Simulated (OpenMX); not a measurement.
# MgSe (P1) in OpenMX: convergence with ElectronicTemperature

Aim: find how far ElectronicTemperature must go before the results for MgSe settle, at PBE. This setting moves, with any that are tied to it; all else stays.

Program: OpenMX 3.8.5. These are calculated values, not measurements. Logs are shortened: lines on timing, memory, paths and dates and some standing lists are left out, and cuts for length are marked.

**1. The cell of the first run**

The typed cell holds 2 atoms: a = 4.199 Å, b = 4.199 Å, c = 4.199 Å, α = 60.00°, β = 60.00°, γ = 60.00°.

The cell comes from a database or a generator and needn't be the stable form of this composition.

The cell isn't the ideal one: atoms moved at random, drawn with an rms of 0.1 Å.

**2. With ElectronicTemperature 3000 K**

Input file MgSe.dat:

```
System.CurrrentDirectory             ./
System.Name                          MgSe
DATA.PATH                            ./DFT_DATA13
level.of.stdout                      1
level.of.fileout                     1
Species.Number                       2
<Definition.of.Atomic.Species
  Se  Se7.0-s3p2d1           Se_PBE13
  Mg  Mg7.0-s3p2             Mg_PBE13
Definition.of.Atomic.Species>

Atoms.Number                         2
Atoms.SpeciesAndCoordinates.Unit     AU
<Atoms.SpeciesAndCoordinates
    1  Se    8.5537076603    8.3648202959    8.3411553747   3.000  3.000
    2  Mg   -0.0226830907    0.0513301006   -0.1033671192   4.000  4.000
Atoms.SpeciesAndCoordinates>

Atoms.UnitVectors.Unit               AU
<Atoms.UnitVectors
     0.0000000000    5.6104602259    5.6104602259
     5.6104602259    0.0000000000    5.6104602259
     5.6104602259    5.6104602259    0.0000000000
Atoms.UnitVectors>

scf.XcType                           GGA-PBE
scf.SpinPolarization                 off
scf.ElectronicTemperature            3000.0
scf.energycutoff                     500.0
scf.maxIter                          100
scf.EigenvalueSolver                 band
scf.Kgrid                            7 7 7
scf.Mixing.Type                      rmm-diisk
scf.Init.Mixing.Weight               0.05
scf.Min.Mixing.Weight                0.001
scf.Max.Mixing.Weight                0.3
scf.Mixing.History                   25
scf.Mixing.StartPulay                8
scf.criterion                        1.0e-8
scf.stress.tensor                    on
MD.Type                              nomd
```

Potentials or basis: OpenMX 2013 PBE set, Se7.0-s3p2d1, Mg7.0-s3p2, grid cutoff 500 Ry.

On the command line:

```sh
> openmx MgSe.dat -nt 1 > MgSe.std
```

MgSe.out:

```text
Required cutoff energy (Ryd) for 3D-grids = 500.0000
      Used cutoff energy (Ryd) for 3D-grids = 476.1996, 476.1996, 476.1996
  Num. of grids of a-, b-, and c-axes = 45, 45, 45

  Num.Grid1.    45
  Num.Grid2.    45
  Num.Grid3.    45

  Cell_Volume =    353.203874782932 (Bohr^3)
  GridVol     =      0.003876037035 (Bohr^3)
  Cell vectors (bohr) of the grid cell (gtv)
    gtv_a =  0.000000000000,  0.124676893909,  0.124676893909
    gtv_b =  0.124676893909,  0.000000000000,  0.124676893909
    gtv_c =  0.124676893909,  0.124676893909,  0.000000000000
    |gtv_a| =  0.176319754281
    |gtv_b| =  0.176319754281
    |gtv_c| =  0.176319754281

***********************************************************

***********************************************************
                  SCF history at MD= 1
***********************************************************

   SCF=   1  NormRD=  1.000000000000  Uele= -13.258014113007
   SCF=   2  NormRD=  0.788370292526  Uele= -13.256529489920
   SCF=   3  NormRD=  0.631907315611  Uele= -13.252804638653
   SCF=   4  NormRD=  0.360733530739  Uele= -13.248639916248
   SCF=   5  NormRD=  0.224277043353  Uele= -13.249481722851
   SCF=   6  NormRD=  0.149372384343  Uele= -13.251528736623
   SCF=   7  NormRD=  0.103432892941  Uele= -13.253572346114
   SCF=   8  NormRD=  0.072880546916  Uele= -13.255271386869
   SCF=   9  NormRD=  0.004239418770  Uele= -13.259969690825
   SCF=  10  NormRD=  0.000494778652  Uele= -13.259903607191
   SCF=  11  NormRD=  0.000035995317  Uele= -13.259779689118
   SCF=  12  NormRD=  0.000010275079  Uele= -13.259773161685
   SCF=  13  NormRD=  0.000001268589  Uele= -13.259772369515
   SCF=  14  NormRD=  0.000000148017  Uele= -13.259771836043
   SCF=  15  NormRD=  0.000000007462  Uele= -13.259771821892
   SCF=  16  NormRD=  0.000000002028  Uele= -13.259771822393

***********************************************************
        Total energy (Hartree) at MD = 1
***********************************************************

  Uele.        -13.259771822393

  Ukin.         41.848926687152
  UH0.        -374.125830431204
  UH1.           0.017671592413
  Una.         -27.890136178726
  Unl.         -15.868903752178
  Uxc0.         -5.857683484271
  Uxc1.         -5.857683484271
  Ucore.       338.205771964039
  Uhub.          0.000000000000
  Ucs.           0.000000000000
  Uzs.           0.000000000000
  Uzo.           0.000000000000
  Uef.           0.000000000000
  UvdW           0.000000000000
  Utot.        -49.527867087047

  Note:
[... 19 lines left out ...]
  (see also PRB 72, 045121(2005) for the energy contributions)

  Chemical potential (Hartree)      -0.144856698857

***********************************************************
           Eigenvalues (Hartree) of SCF KS-eq.
***********************************************************

   Chemical Potential (Hatree) =  -0.14485669885744
   Number of States            =  13.99999999999998
   Eigenvalues
              Up-spin           Down-spin

   kloop=0
   k1=  -0.42857 k2=  -0.42857 k3=  -0.42857

    1   -1.73316533170915  -1.73316533170915
    2   -1.73296895217218  -1.73296895217218
    3   -1.73286921932095  -1.73286921932095
    4   -0.62264717595769  -0.62264717595769
    5   -0.33510131002787  -0.33510131002787
    6   -0.23111968396686  -0.23111968396686
    7   -0.22259847688624  -0.22259847688624
    8   -0.05635045685504  -0.05635045685504
    9    0.04702022198003   0.04702022198003
   10    0.06579031022746   0.06579031022746
   11    0.11611432544785   0.11611432544785
   12    0.27990526049721   0.27990526049721
   13    0.29018119002315   0.29018119002315
   [... 10 higher levels ...]

   kloop=1
   k1=  -0.42857 k2=  -0.42857 k3=  -0.28571

    1   -1.73318022913377  -1.73318022913377
    2   -1.73297802605855  -1.73297802605855
    3   -1.73284878343354  -1.73284878343354
    4   -0.62270867752659  -0.62270867752659
    5   -0.32381853871226  -0.32381853871226
    6   -0.24402015377575  -0.24402015377575
    7   -0.23343743044321  -0.23343743044321
    8   -0.03075762189778  -0.03075762189778
    9    0.03414766891363   0.03414766891363
   10    0.08214875860751   0.08214875860751
   11    0.09523204955628   0.09523204955628
   12    0.22261460527938   0.22261460527938
   13    0.30535252064120   0.30535252064120
   [... 10 higher levels ...]

   [... 169 further k-points ...]

   kloop=171
   k1=   0.00000 k2=  -0.00000 k3=   0.00000

    1   -1.73311853044077  -1.73311853044077
    2   -1.73292777026949  -1.73292777026949
    3   -1.73280424277498  -1.73280424277498
    4   -0.64352372393424  -0.64352372393424
    5   -0.21770271923231  -0.21770271923231
    6   -0.21337654550262  -0.21337654550262
    7   -0.20748559778455  -0.20748559778455
    8   -0.11392708298266  -0.11392708298266
    9    0.04060412300484   0.04060412300484
   10    0.04125628657471   0.04125628657471
   11    0.04358388997315   0.04358388997315
   12    0.21494888753770   0.21494888753770
   13    0.21553365430734   0.21553365430734
   [... 10 higher levels ...]

***********************************************************
                   Mulliken populations
***********************************************************

  Total spin moment (muB)   0.000000000

                    Up spin      Down spin     Sum           Diff
      1   Se      3.356797169  3.356797169   6.713594338   0.000000000
      2   Mg      3.643202831  3.643202831   7.286405662   0.000000000

 Sum of MulP: up   =     7.00000 down          =     7.00000
              total=    14.00000 ideal(neutral)=    14.00000

  Decomposed Mulliken populations

    1   Se          Up spin      Down spin     Sum           Diff
            multiple
  s           0    0.955138487  0.955138487   1.910276974   0.000000000
   sum over m      0.955138487  0.955138487   1.910276974   0.000000000
  s           1    0.014968907  0.014968907   0.029937815   0.000000000
   sum over m      0.014968907  0.014968907   0.029937815   0.000000000
  s           2    0.001459992  0.001459992   0.002919985   0.000000000
   sum over m      0.001459992  0.001459992   0.002919985   0.000000000
   sum over m+mul  0.971567387  0.971567387   1.943134774   0.000000000
  px          0    0.783981656  0.783981656   1.567963312   0.000000000
  py          0    0.783963661  0.783963661   1.567927322   0.000000000
  pz          0    0.783941706  0.783941706   1.567883412   0.000000000
   sum over m      2.351887023  2.351887023   4.703774046   0.000000000
  px          1    0.003102824  0.003102824   0.006205647   0.000000000
  py          1    0.003148483  0.003148483   0.006296966   0.000000000
  pz          1    0.003170441  0.003170441   0.006340882   0.000000000
   sum over m      0.009421748  0.009421748   0.018843496   0.000000000
   sum over m+mul  2.361308771  2.361308771   4.722617542   0.000000000
  d3z^2-r^2   0    0.002151021  0.002151021   0.004302043   0.000000000
  dx^2-y^2    0    0.002145121  0.002145121   0.004290242   0.000000000
  dxy         0    0.006546517  0.006546517   0.013093034   0.000000000
  dxz         0    0.006541174  0.006541174   0.013082348   0.000000000
  dyz         0    0.006537178  0.006537178   0.013074356   0.000000000
   sum over m      0.023921011  0.023921011   0.047842022   0.000000000
   sum over m+mul  0.023921011  0.023921011   0.047842022   0.000000000

    2   Mg          Up spin      Down spin     Sum           Diff
            multiple
  s           0    0.262097981  0.262097981   0.524195963   0.000000000
   sum over m      0.262097981  0.262097981   0.524195963   0.000000000
  s           1    0.000561522  0.000561522   0.001123045   0.000000000
   sum over m      0.000561522  0.000561522   0.001123045   0.000000000
  s           2   -0.002918011 -0.002918011  -0.005836022   0.000000000
   sum over m     -0.002918011 -0.002918011  -0.005836022   0.000000000
   sum over m+mul  0.259741493  0.259741493   0.519482986   0.000000000
  px          0    0.999803107  0.999803107   1.999606214   0.000000000
  py          0    0.999799717  0.999799717   1.999599434   0.000000000
  pz          0    0.999797081  0.999797081   1.999594163   0.000000000
   sum over m      2.999399905  2.999399905   5.998799811   0.000000000
  px          1    0.127956143  0.127956143   0.255912285   0.000000000
  py          1    0.128028729  0.128028729   0.256057457   0.000000000
  pz          1    0.128076562  0.128076562   0.256153123   0.000000000
   sum over m      0.384061433  0.384061433   0.768122866   0.000000000
   sum over m+mul  3.383461338  3.383461338   6.766922677   0.000000000

***********************************************************
       xyz-coordinates (Ang) and forces (Hartree/Bohr)
***********************************************************

<coordinates.forces
  2
    1    Se     4.52643   4.42647   4.41395  -0.009131763556  0.005595460539 -0.000025709418
    2    Mg    -0.01200   0.02716  -0.05470   0.009263269430 -0.005228962553 -0.000005394160
coordinates.forces>

***********************************************************
       Fractional coordinates of the final structure
***********************************************************

     1     Se     0.72652399999790   0.76019099999338   0.76440899998752
     2     Mg     0.99738400000017   0.98419200000018   0.01176499999863
```

Run time: 31 s. Hardware: 1 thread of Arm Neoverse V2, shared host; peak memory 0.67 GiB.

Results:

| Property | Result |
| --- | --- |
| Free energy | -1347.7232 eV |
| Pressure | 3.1 GPa |
| Largest force | 0.551 eV/Å |
| Band gap on the k mesh | 2.55 eV, direct |
| Mulliken charges | Se -0.71; Mg +0.71 e |

**3. With ElectronicTemperature 2000 K**

MgSe.dat, as its differences from that of step 2:

```diff
@@ -27,3 +27,3 @@
 scf.SpinPolarization                 off
-scf.ElectronicTemperature            3000.0
+scf.ElectronicTemperature            2000.0
 scf.energycutoff                     500.0
```

Potentials or basis: OpenMX 2013 PBE set, Se7.0-s3p2d1, Mg7.0-s3p2, grid cutoff 500 Ry.

On the command line:

```sh
> openmx MgSe.dat -nt 1 > MgSe.std
```

It took 31 s on 1 thread of Arm Neoverse V2, shared host; peak memory 0.67 GiB.

What came out:

```yaml
Free_energy: -1347.7230 eV
Pressure: 3.1 GPa
Largest_force: 0.551 eV/Å
Band_gap_on_the_k_mesh: 2.55 eV, direct
Mulliken_charges: Se -0.71; Mg +0.71 e
```

**4. With ElectronicTemperature 1200 K**

MgSe.dat, as its differences from that of step 3:

```diff
@@ -27,3 +27,3 @@
 scf.SpinPolarization                 off
-scf.ElectronicTemperature            2000.0
+scf.ElectronicTemperature            1200.0
 scf.energycutoff                     500.0
```

On the command line:

```sh
> openmx MgSe.dat -nt 1 > MgSe.std
```

It took 31 s on 1 thread of Arm Neoverse V2, shared host; peak memory 0.67 GiB.

Results:

| Property | Result |
| --- | --- |
| Free energy | -1347.7230 eV |
| Pressure | 3.1 GPa |
| Largest force | 0.551 eV/Å |
| Band gap on the k mesh | 2.55 eV, direct |
| Mulliken charges | Se -0.71; Mg +0.71 e |

**5. With ElectronicTemperature 800 K**

MgSe.dat, as its differences from that of step 4:

```diff
@@ -27,3 +27,3 @@
 scf.SpinPolarization                 off
-scf.ElectronicTemperature            1200.0
+scf.ElectronicTemperature            800.0
 scf.energycutoff                     500.0
```

On the command line:

```sh
> openmx MgSe.dat -nt 1 > MgSe.std
```

Run time: 31 s. Hardware: 1 thread of Arm Neoverse V2, shared host; peak memory 0.67 GiB.

What came out:

| Quantity | Value |
| --- | --- |
| Free energy | -1347.7230 eV |
| Pressure | 3.1 GPa |
| Largest force | 0.551 eV/Å |
| Band gap on the k mesh | 2.55 eV, direct |
| Mulliken charges | Se -0.71; Mg +0.71 e |

**6. With ElectronicTemperature 500 K**

MgSe.dat, as its differences from that of step 5:

```diff
@@ -27,3 +27,3 @@
 scf.SpinPolarization                 off
-scf.ElectronicTemperature            800.0
+scf.ElectronicTemperature            500.0
 scf.energycutoff                     500.0
```

Potentials or basis: OpenMX 2013 PBE set, Se7.0-s3p2d1, Mg7.0-s3p2, grid cutoff 500 Ry.

On the command line:

```sh
> openmx MgSe.dat -nt 1 > MgSe.std
```

Wall time 31 s (1 thread of Arm Neoverse V2, shared host); peak memory 0.67 GiB.

What came out:

- Free energy: -1347.7230 eV
- Pressure: 3.1 GPa
- Largest force: 0.551 eV/Å
- Band gap on the k mesh: 2.55 eV, direct
- Mulliken charges: Se -0.71; Mg +0.71 e

**7. With ElectronicTemperature 300 K**

MgSe.dat, as its differences from that of step 6:

```diff
@@ -27,3 +27,3 @@
 scf.SpinPolarization                 off
-scf.ElectronicTemperature            500.0
+scf.ElectronicTemperature            300.0
 scf.energycutoff                     500.0
```

On the command line:

```sh
> openmx MgSe.dat -nt 1 > MgSe.std
```

Wall time 31 s (1 thread of Arm Neoverse V2, shared host); peak memory 0.67 GiB.

Results:

| Item | Value |
| --- | --- |
| Free energy | -1347.7230 eV |
| Pressure | 3.1 GPa |
| Largest force | 0.551 eV/Å |
| Band gap on the k mesh | 2.55 eV, direct |
| Mulliken charges | Se -0.71; Mg +0.71 e |

**8. With ElectronicTemperature 150 K**

MgSe.dat, as its differences from that of step 7:

```diff
@@ -27,3 +27,3 @@
 scf.SpinPolarization                 off
-scf.ElectronicTemperature            300.0
+scf.ElectronicTemperature            150.0
 scf.energycutoff                     500.0
```

On the command line:

```sh
> openmx MgSe.dat -nt 1 > MgSe.std
```

Wall time 31 s (1 thread of Arm Neoverse V2, shared host); peak memory 0.67 GiB.

What came out:

| Quantity | Value |
| --- | --- |
| Free energy | -1347.7230 eV |
| Pressure | 3.1 GPa |
| Largest force | 0.551 eV/Å |
| Band gap on the k mesh | 2.55 eV, direct |
| Mulliken charges | Se -0.71; Mg +0.71 e |

**9. With ElectronicTemperature 75 K**

MgSe.dat, as its differences from that of step 8:

```diff
@@ -27,3 +27,3 @@
 scf.SpinPolarization                 off
-scf.ElectronicTemperature            150.0
+scf.ElectronicTemperature            75.0
 scf.energycutoff                     500.0
```

Potentials or basis: OpenMX 2013 PBE set, Se7.0-s3p2d1, Mg7.0-s3p2, grid cutoff 500 Ry.

On the command line:

```sh
> openmx MgSe.dat -nt 1 > MgSe.std
```

Run time: 31 s. Hardware: 1 thread of Arm Neoverse V2, shared host; peak memory 0.67 GiB.

It converged, with:

| Quantity | Value |
| --- | --- |
| Free energy | -1347.7230 eV |
| Pressure | 3.1 GPa |
| Largest force | 0.551 eV/Å |
| Band gap on the k mesh | 2.55 eV, direct |
| Mulliken charges | Se -0.71; Mg +0.71 e |

**10. Summary**

```csv
ElectronicTemperature,"energy less the tightest run, at zero smearing (meV/atom)",SCF cycles,CPU time (s),peak memory (GiB)
3000 K,0.23,16,31,0.67
2000 K,0.01,16,31,0.67
1200 K,0.00,16,31,0.67
800 K,0.00,16,31,0.67
500 K,0.00,16,31,0.67
300 K,0.00,16,31,0.67
150 K,0.00,16,31,0.67
75 K,0.00,16,31,0.67
```

Against the tightest run, the energy stays within 1 meV/atom from 3000 K on. The tightest run that finished is the yardstick and may itself not be fully converged.

Caveats: the basis of atomic orbitals isn't converged, which shifts pressures, moduli and gaps.
